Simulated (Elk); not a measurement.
Crystal: BAs.

```xyz
2
Lattice="0.0000 2.3885 2.3885 2.3885 0.0000 2.3885 2.3885 2.3885 0.0000" Properties=species:S:1:pos:R:3 pbc="T T T"
As    3.5827    3.5827    3.5827
B     0.0000    0.0000    0.0000
```

Base run:

```yaml
Program: Elk 11.2.3 (patched build)
Functional: PBEsol
Potentials_or_basis: APW+lo
rgkmax: 8
k_mesh: 10 × 10 × 10
Occupations: fermi-dirac, width 0.05 eV
Spin: no spin polarisation
```

Its results: band gap on the k mesh 1.09 eV, indirect (least direct gap 3.25 eV).

The run is repeated on the same cell with these changes: functional from PBEsol to TB-mBJ. What comes out?

Band gap on the k mesh 1.75 eV, indirect (least direct gap 3.81 eV).

Caveats: some core charge leaks from the spheres; this is a model potential without an energy functional, so only levels have meaning (some runs).

Wall-clock times with 2 atoms in the input: PBEsol band structure, 36 s; TB-mBJ band structure, 2.3 min. They ran on 4 threads of Intel Xeon at 2.5 GHz (Skylake/Cascade Lake). This isn't a like-for-like benchmark. The hosts were shared with other jobs, which can slow a run.
